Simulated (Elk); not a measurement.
# CsH: equation of state with LDA

The system is CsH.

```
Cs H
1.0
     0.00000    3.18800    3.18800
     3.18800    0.00000    3.18800
     3.18800    3.18800    0.00000
Cs H
1 1
Direct
  0.00000 0.00000 0.00000
  0.50000 0.50000 0.50000
```

| Item | Value |
| --- | --- |
| Program | Elk 11.2.3 (patched build) |
| Task | equation of state |
| Functional | LDA |
| Potentials or basis | APW+lo converged |
| rgkmax | 10 |
| k mesh | 7 × 7 × 7 |
| Occupations | fermi-dirac, width 0.05 eV |
| Spin | no spin polarisation |
| Local orbitals added to the species files | ["Cs f"] |
| Muffin-tin radii | Cs 2.8, H 1.4 bohr |
| gmaxvr | 20 |
| lmaxapw | 10 |
| lmaxo | 8 |
| nrmtscf | 1.5 |
| nxlo | 2 |
| lorbcnd | yes |
| nempty | 8 |
| epspot | 1e-06 |
| epsengy | 1e-05 |
| maxscl | 120 |
| tforce | yes |

```yaml
Equilibrium_volume: "27.64 Å³/atom (rough: see the caveat)"
Bulk_modulus: 8.4 GPa (rough)
```

Energy against volume, from the lowest point:
| volume (Å³/atom) | energy (meV/atom) |
| --- | --- |
| 30.457 | 0.00 |
| 31.105 | 3.53 |
| 31.753 | 7.66 |
| 32.401 | 12.42 |
| 33.049 | 17.68 |
| 33.697 | 23.59 |
| 34.345 | 29.87 |

All runs of the series together: 6 min on 2 threads of Intel(R) Xeon(R) CPU @ 2.60GHz (Ice Lake), on a shared host.

Caveat: the minimum lies near or beyond the end of the volumes run; the fit is doubtful: noisy points or a state that changes with volume. The run has no spin-orbit coupling, so splittings on Cs are missing.
